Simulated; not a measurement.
**Field gradients of Sn₂S₃ from run to run**

Cell of run 1: an entry of the Crystallography Open Database (COD), atoms as given.

Space group Pnma (No. 62); a = 8.8640, b = 3.7470, c = 14.0200 Å.

```csv
site,Wyckoff,site symmetry,x,y,z
Sn1,4c,.m.,0.1656,0.2500,0.9482
Sn5,4c,.m.,0.4852,0.7500,0.8304
S9,4c,.m.,0.2861,0.2500,0.7872
S13,4c,.m.,0.9789,0.7500,0.8944
S17,4c,.m.,0.3394,0.7500,0.0028
```

One atom of each set is listed.

Relaxed positions (PBE, cell held):

Sn1 (0.1663, 0.2500, 0.9478)
Sn5 (0.4902, 0.7500, 0.8303)
S9 (0.2891, 0.2500, 0.7857)
S13 (0.9806, 0.7500, 0.8919)
S17 (0.3426, 0.7500, 0.0059)

All runs are DFT with the program (plane waves and PAW, scalar-relativistic unless spin–orbit coupling is named, Γ-centred meshes, Fermi–Dirac smearing where given) in this cell.

Run 1: PBE, gradients read without the response of the cores, atoms as given; 420 eV, 4×9×3 k-points, smearing 0.05 eV.
Run 2: PBE, gradients read without the response of the cores, atoms relaxed; 420 eV, 4×9×3 k-points, smearing 0.05 eV.
Run 3: r2SCAN, gradients read without the response of the cores, at the relaxed atoms; 500 eV, 4×9×3 k-points, smearing 0.05 eV.

Question: What does each run give, and what moves the gradients most?

Answer: 

| run | Sn1 V_zz (η) | Sn5 V_zz (η) | S9 V_zz (η) | S13 V_zz (η) | S17 V_zz (η) |
| --- | --- | --- | --- | --- | --- |
| 1 | -3.89 (0.60) | -12.15 (0.68) | 5.34 (0.22) | -4.48 (0.50) | 5.40 (0.97) |
| 2 | -2.58 (0.73) | -11.41 (0.77) | 5.18 (0.06) | -3.70 (0.31) | -5.50 (0.90) |
| 3 | -2.56 (0.73) | -12.43 (0.72) | 5.15 (0.08) | -3.85 (0.25) | -5.43 (0.95) |

V_zz in 10²¹ V/m². Against run 1, the gradient tensors on these sites move by at most 1.48 in run 2 (Sn5), 1.33 in run 3 (Sn1). Taken one at a time, the positions of the atoms (as given or relaxed) move the tensors on these sites by up to 1.48 (largest principal value of the change, on Sn5), the functional (r2SCAN with its higher cutoff) by 1.03 (Sn5). On some sites the largest principal value moves to another axis from run to run, and the sign of V_zz can flip with it. On S17 η is near 1, so the change of sign is little more than a relabelling of axes.

Without spin–orbit coupling (the program notes it for Sn) the gradients can shift by some per cent, and by up to a factor of two, as the program warns. In runs 1, 3 the atoms aren't at the calculated equilibrium (largest force 0.43, 0.30 eV/Å).

Time and hardware: 3 timed runs behind this (inputs of 20 atoms) took 87 s to 8.2 min of wall time each, on one thread of Intel Xeon Platinum 8488C (Sapphire Rapids). Launch command: `dft run input.yaml --threads 1 --pin off --max-ram 3072MiB --backend cpu --events-out ev --progress --plain --runs-dir out`. The hosts were shared with other jobs. The program was a development build.
